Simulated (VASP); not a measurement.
# SnS2 (Berndtite-2T) (P-3m1) in VASP: a series of runs, part 2 of 2

VASP 6.6.1.

## (3) Band structure, PBE

Input file INCAR:

```
  ALGO = Normal
  EDIFF = 1E-6
  ENCUT = 520
  GGA = PE
  ISIF = 2
  ISMEAR = -1
  LASPH = T
  LCHARG = F
  LREAL = F
  LWAVE = F
  NBANDS = 20
  NELM = 100
  PREC = Accurate
  SIGMA = 0.05
```

Input file KPOINTS:

```
k-points
0
Gamma
  8 8 5
```

Input file POSCAR:

```
SnS2
1.0
    3.6390000000      0.0000000000      0.0000000000
   -1.8195000000      3.1514664444      0.0000000000
    0.0000000000      0.0000000000      5.8680000000
Sn S
1 2
Direct
    0.0000000000      0.0000000000      0.0000000000
    0.6666666667      0.3333333333      0.7500000000
    0.3333333333      0.6666666667      0.2500000000
```

Input file KPOINTS_OPT:

```
path GMKGALHA,LM,KH
10
line-mode
reciprocal
 0.0000000000  0.0000000000  0.0000000000  G
 0.5000000000  0.0000000000  0.0000000000  M

 0.5000000000  0.0000000000  0.0000000000  M
 0.3333333333  0.3333333333  0.0000000000  K

 0.3333333333  0.3333333333  0.0000000000  K
 0.0000000000  0.0000000000  0.0000000000  G

 0.0000000000  0.0000000000  0.0000000000  G
 0.0000000000  0.0000000000  0.5000000000  A

 0.0000000000  0.0000000000  0.5000000000  A
 0.5000000000  0.0000000000  0.5000000000  L

 0.5000000000  0.0000000000  0.5000000000  L
 0.3333333333  0.3333333333  0.5000000000  H

 0.3333333333  0.3333333333  0.5000000000  H
 0.0000000000  0.0000000000  0.5000000000  A

 0.5000000000  0.0000000000  0.5000000000  L
 0.5000000000  0.0000000000  0.0000000000  M

 0.3333333333  0.3333333333  0.0000000000  K
 0.3333333333  0.3333333333  0.5000000000  H
```

Potentials or basis: VASP PAW PBE potentials, release 54 (Sn_d, S).

Command:

```console
cat potpaw_PBE.54/Sn_d/POTCAR potpaw_PBE.54/S/POTCAR > POTCAR
mpirun -np 1 vasp_std > vasp.out
```

OUTCAR:

```text
EDIFF = 1E-6
   ENCUT = 520
   GGA = PE
   ISIF = 2
   ISMEAR = -1
   LASPH = T
   LREAL = F
   NELM = 100
   PREC = Accurate

 ion  position               nearest neighbor table
   1  0.000  0.000  0.000-   2 2.56   3 2.56   2 2.56   3 2.56   2 2.56   3 2.56
   2  0.667  0.333  0.750-   1 2.56   1 2.56   1 2.56
   3  0.333  0.667  0.250-   1 2.56   1 2.56   1 2.56

  LATTYP: Found a hexagonal cell.
 ALAT       =     3.6390000000
 C/A-ratio  =     1.6125309151

  Lattice vectors:

 A1 = (   3.6390000000,   0.0000000000,   0.0000000000)
 A2 = (  -1.8195000000,   3.1514664444,   0.0000000000)
 A3 = (   0.0000000000,   0.0000000000,   5.8680000000)

Analysis of symmetry for initial positions (statically):
=====================================================================
 Subroutine PRICEL returns:
 Original cell was already a primitive cell.

 Routine SETGRP: Setting up the symmetry group for a
 hexagonal supercell.

 Subroutine GETGRP returns: Found 12 space group operations
 (whereof 12 operations were pure point group operations)
 out of a pool of 24 trial point group operations.
[... 162 lines left out ...]
  free energy    TOTEN  =       -13.13867254 eV

  energy without entropy =      -13.13867249  energy(sigma->0) =      -13.13867252

 E-fermi :   5.5423     XC(G=0):  -9.6615

 val. band max:        4.7947456706   @ k =   0.0000   0.0000   0.0000
 cond. band min:       6.2702492452   @ k =   0.5000   0.0000   0.4000
 fundamental gap:      1.4755035746
 Fermi energy:         5.5423144578

 k-point     1 :       0.0000    0.0000    0.0000
  band No.  band energies     occupation
      1     -16.1456      2.00000
      2     -16.1456      2.00000
      3     -16.1011      2.00000
      4     -16.0727      2.00000
      5     -16.0727      2.00000
      6      -9.0632      2.00000
[... 541 lines left out ...]
     19      12.7895      0.00000
     20      15.1211      0.00000

 [... further k-points ...]

------------------------ aborting loop because EDIFF is reached ----------------------------------------

  FORCE on cell =-STRESS in cart. coord.  units (eV):
  Direction    XX          YY          ZZ          XY          YZ          ZX
  --------------------------------------------------------------------------------------
  -------------------------------------------------------------------------------------
  Total        1.8046825      1.8046825      1.6612613      0.0000000     -0.0000000      0.0000000
  in kB       42.9661607     42.9661607     39.5515651      0.0000000     -0.0000000      0.0000000
  external PRESSURE =      41.8279622 kB  Pullay stress =       0.0000000 kB

 VOLUME and BASIS-vectors are now :
 -----------------------------------------------------------------------------
  energy-cutoff  :      520.00
  volume of cell :       67.30
      direct lattice vectors                 reciprocal lattice vectors
     3.639000000  0.000000000  0.000000000     0.274800769  0.158656298  0.000000000
    -1.819500000  3.151466444  0.000000000     0.000000000  0.317312596  0.000000000
     0.000000000  0.000000000  5.868000000     0.000000000  0.000000000  0.170415815

 POSITION                                       TOTAL-FORCE (eV/Angst)
 -----------------------------------------------------------------------------------
      0.00000      0.00000      0.00000        -0.000000      0.000000      0.000000
      1.81950      1.05049      4.40100        -0.000000     -0.000000     -0.240417
     -0.00000      2.10098      1.46700         0.000000      0.000000      0.240417
 -----------------------------------------------------------------------------------
    total drift:                               -0.000000     -0.000000     -0.000000

  FREE ENERGIE OF THE ION-ELECTRON SYSTEM (eV)
  ---------------------------------------------------
  free  energy   TOTEN  =       -13.1386725353 eV

  energy  without entropy=      -13.1386724948  energy(sigma->0) =      -13.13867252
```

Hardware: 1 thread of Intel Xeon Platinum 8375C at 2.90GHz (Ice Lake), shared host.

What came out:

```
Free energy             : -13.1387 eV
Pressure                : 4.2 GPa
Largest force           : 0.240 eV/Å
Band gap on the k mesh  : 1.48 eV, indirect (least direct gap 1.95 eV)
Band gap along the path : 1.43 eV, indirect (least direct gap 1.95 eV)
```

Forces on the atoms (eV/Å):
```
Sn   0.000  0.000  0.000
S    0.000  0.000 -0.240
S    0.000  0.000  0.240
```

Levels at the corners of the path, in eV from the valence-band top:
```tsv
point	band 9	band 10	band 11	band 12	band 13	band 14	band 15	band 16	band 17	band 18
Γ	-0.66	-0.66	-0.38	-0.38	-0.01	1.99	3.66	5.45	5.45	8.95
M	-4.41	-2.78	-2.58	-1.06	-0.30	1.73	4.49	5.94	6.14	7.64
M	-4.41	-2.78	-2.58	-1.06	-0.30	1.73	4.49	5.94	6.14	7.64
K	-3.59	-3.59	-3.24	-1.44	-1.44	2.04	7.00	7.00	7.78	7.88
K	-3.59	-3.59	-3.24	-1.44	-1.44	2.04	7.00	7.00	7.78	7.88
Γ	-0.66	-0.66	-0.38	-0.38	-0.01	1.99	3.66	5.45	5.45	8.95
Γ	-0.66	-0.66	-0.38	-0.38	-0.01	1.99	3.66	5.45	5.45	8.95
A	-1.96	-0.74	-0.74	-0.24	-0.24	3.15	3.74	5.19	5.19	8.79
A	-1.96	-0.74	-0.74	-0.24	-0.24	3.15	3.74	5.19	5.19	8.79
L	-4.87	-2.41	-1.84	-0.75	-0.66	1.50	4.70	5.55	6.38	6.97
L	-4.87	-2.41	-1.84	-0.75	-0.66	1.50	4.70	5.55	6.38	6.97
H	-4.12	-4.12	-3.62	-0.36	-0.36	3.08	5.38	5.38	7.12	8.65
H	-4.12	-4.12	-3.62	-0.36	-0.36	3.08	5.38	5.38	7.12	8.65
A	-1.96	-0.74	-0.74	-0.24	-0.24	3.15	3.74	5.19	5.19	8.79
L	-4.87	-2.41	-1.84	-0.75	-0.66	1.50	4.70	5.55	6.38	6.97
M	-4.41	-2.78	-2.58	-1.06	-0.30	1.73	4.49	5.94	6.14	7.64
K	-3.59	-3.59	-3.24	-1.44	-1.44	2.04	7.00	7.00	7.78	7.88
H	-4.12	-4.12	-3.62	-0.36	-0.36	3.08	5.38	5.38	7.12	8.65
```

Caveat: spin-orbit coupling is left out, which moves the levels of the heavy elements; this functional lacks dispersion, which binds the layers, so the pressure and a relaxed spacing across them are unreliable.

## (4) Band structure, PBE

POSCAR is that of step 3.

Input file INCAR.step1:

```
ALGO     = Normal         # electronic algorithm
EDIFF    = 1E-6           # SCF threshold, eV
ENCUT    = 500            # plane-wave cutoff, eV
GGA      = PE             # functional
ISIF     = 2              # what is computed and relaxed
ISMEAR   = -1             # smearing method
LASPH    = True           # aspherical terms in the spheres
LCHARG   = True           # write CHGCAR
LREAL    = False          # projectors in reciprocal space
LWAVE    = False          # write WAVECAR
NBANDS   = 15             # bands
NELM     = 80             # most SCF steps
PREC     = Accurate       # precision mode
SIGMA    = 0.05           # smearing width, eV
```

Input file KPOINTS.step1:

```
k-points
0
Gamma
  8 8 5
```

Input file INCAR.step2:

```
ALGO     = Normal         # electronic algorithm
EDIFF    = 1E-6           # SCF threshold, eV
ENCUT    = 500            # plane-wave cutoff, eV
GGA      = PE             # functional
ICHARG   = 11             # starting density
ISIF     = 2              # what is computed and relaxed
ISMEAR   = 0              # smearing method
LASPH    = True           # aspherical terms in the spheres
LCHARG   = False          # write CHGCAR
LREAL    = False          # projectors in reciprocal space
LWAVE    = False          # write WAVECAR
NBANDS   = 15             # bands
NELM     = 80             # most SCF steps
PREC     = Accurate       # precision mode
SIGMA    = 0.05           # smearing width, eV
```

Input file KPOINTS.step2:

```
path GMKGALHA,LM,KH
20
line-mode
reciprocal
 0.0000000000  0.0000000000  0.0000000000  G
 0.5000000000  0.0000000000  0.0000000000  M

 0.5000000000  0.0000000000  0.0000000000  M
 0.3333333333  0.3333333333  0.0000000000  K

 0.3333333333  0.3333333333  0.0000000000  K
 0.0000000000  0.0000000000  0.0000000000  G

 0.0000000000  0.0000000000  0.0000000000  G
 0.0000000000  0.0000000000  0.5000000000  A

 0.0000000000  0.0000000000  0.5000000000  A
 0.5000000000  0.0000000000  0.5000000000  L

 0.5000000000  0.0000000000  0.5000000000  L
 0.3333333333  0.3333333333  0.5000000000  H

 0.3333333333  0.3333333333  0.5000000000  H
 0.0000000000  0.0000000000  0.5000000000  A

 0.5000000000  0.0000000000  0.5000000000  L
 0.5000000000  0.0000000000  0.0000000000  M

 0.3333333333  0.3333333333  0.0000000000  K
 0.3333333333  0.3333333333  0.5000000000  H
```

Potentials or basis: VASP PAW PBE potentials, release 54 (Sn, S).

Command:

```console
cat potpaw_PBE.54/Sn/POTCAR potpaw_PBE.54/S/POTCAR > POTCAR
cp INCAR.step1 INCAR
cp KPOINTS.step1 KPOINTS
mpirun -np 1 vasp_std > vasp.out
cp INCAR.step2 INCAR
cp KPOINTS.step2 KPOINTS
mpirun -np 1 vasp_std > vasp.out
```

Hardware: 1 thread of Intel Xeon Platinum 8375C at 2.90GHz (Ice Lake), shared host.

It converged, with:

- Band gap on the k mesh: 1.48 eV, indirect (least direct gap 1.96 eV)
- Band gap along the path: 1.44 eV, indirect (least direct gap 1.96 eV)

Levels at the corners of the path, in eV from the valence-band top:
| point | band 4 | band 5 | band 6 | band 7 | band 8 | band 9 | band 10 | band 11 | band 12 | band 13 |
| --- | --- | --- | --- | --- | --- | --- | --- | --- | --- | --- |
| Γ | -0.66 | -0.66 | -0.38 | -0.38 | -0.01 | 2.00 | 3.66 | 5.45 | 5.46 | 8.90 |
| M | -4.41 | -2.77 | -2.58 | -1.06 | -0.31 | 1.73 | 4.49 | 5.93 | 6.14 | 7.64 |
| M | -4.41 | -2.77 | -2.58 | -1.06 | -0.31 | 1.73 | 4.49 | 5.93 | 6.14 | 7.64 |
| K | -3.60 | -3.60 | -3.24 | -1.44 | -1.44 | 2.05 | 7.01 | 7.01 | 7.78 | 7.88 |
| K | -3.60 | -3.60 | -3.24 | -1.44 | -1.44 | 2.05 | 7.01 | 7.01 | 7.78 | 7.88 |
| Γ | -0.66 | -0.66 | -0.38 | -0.38 | -0.01 | 2.00 | 3.66 | 5.45 | 5.46 | 8.90 |
| Γ | -0.66 | -0.66 | -0.38 | -0.38 | -0.01 | 2.00 | 3.66 | 5.45 | 5.46 | 8.90 |
| A | -1.95 | -0.74 | -0.74 | -0.24 | -0.24 | 3.16 | 3.74 | 5.19 | 5.19 | 8.77 |
| A | -1.95 | -0.74 | -0.74 | -0.24 | -0.24 | 3.16 | 3.74 | 5.19 | 5.19 | 8.77 |
| L | -4.87 | -2.41 | -1.84 | -0.76 | -0.66 | 1.51 | 4.70 | 5.55 | 6.37 | 6.98 |
| L | -4.87 | -2.41 | -1.84 | -0.76 | -0.66 | 1.51 | 4.70 | 5.55 | 6.37 | 6.98 |
| H | -4.13 | -4.13 | -3.62 | -0.37 | -0.37 | 3.09 | 5.38 | 5.38 | 7.13 | 8.65 |
| H | -4.13 | -4.13 | -3.62 | -0.37 | -0.37 | 3.09 | 5.38 | 5.38 | 7.13 | 8.65 |
| A | -1.95 | -0.74 | -0.74 | -0.24 | -0.24 | 3.16 | 3.74 | 5.19 | 5.19 | 8.77 |
| L | -4.87 | -2.41 | -1.84 | -0.76 | -0.66 | 1.51 | 4.70 | 5.55 | 6.37 | 6.98 |
| M | -4.41 | -2.77 | -2.58 | -1.06 | -0.31 | 1.73 | 4.49 | 5.93 | 6.14 | 7.64 |
| K | -3.60 | -3.60 | -3.24 | -1.44 | -1.44 | 2.05 | 7.01 | 7.01 | 7.78 | 7.88 |
| H | -4.13 | -4.13 | -3.62 | -0.37 | -0.37 | 3.09 | 5.38 | 5.38 | 7.13 | 8.65 |

Caveat: the log is that of the step along the path at fixed density, whose energy, stress, charges and moments have no meaning; spin-orbit coupling is left out, which moves the levels of the heavy elements; this functional lacks dispersion, which binds the layers, so the pressure and a relaxed spacing across them are unreliable.

## (5) Overview

| potentials or basis | cutoff (eV) | gap on the mesh (eV) |
| --- | --- | --- |
| VASP PAW PBE potentials, release 64 (Sn_d, S_h) | 900 | 1.47 |
| VASP PAW PBE potentials, release 54 (Sn_d, S) | 520 | 1.48 |
| VASP PAW PBE potentials, release 54 (Sn, S) | 500 | 1.48 |

Alike in all rows: task band structure; level PBE; no spin polarisation; cell as given; k mesh 8 × 8 × 5; smearing fermi-dirac 0.05 eV.

Caveats: spin-orbit coupling is left out, which moves the levels of the heavy elements; this functional lacks dispersion, which binds the layers, so the pressure and a relaxed spacing across them are unreliable.

Total energies depend on the potentials used, so only differences within one code and one set of settings carry meaning.
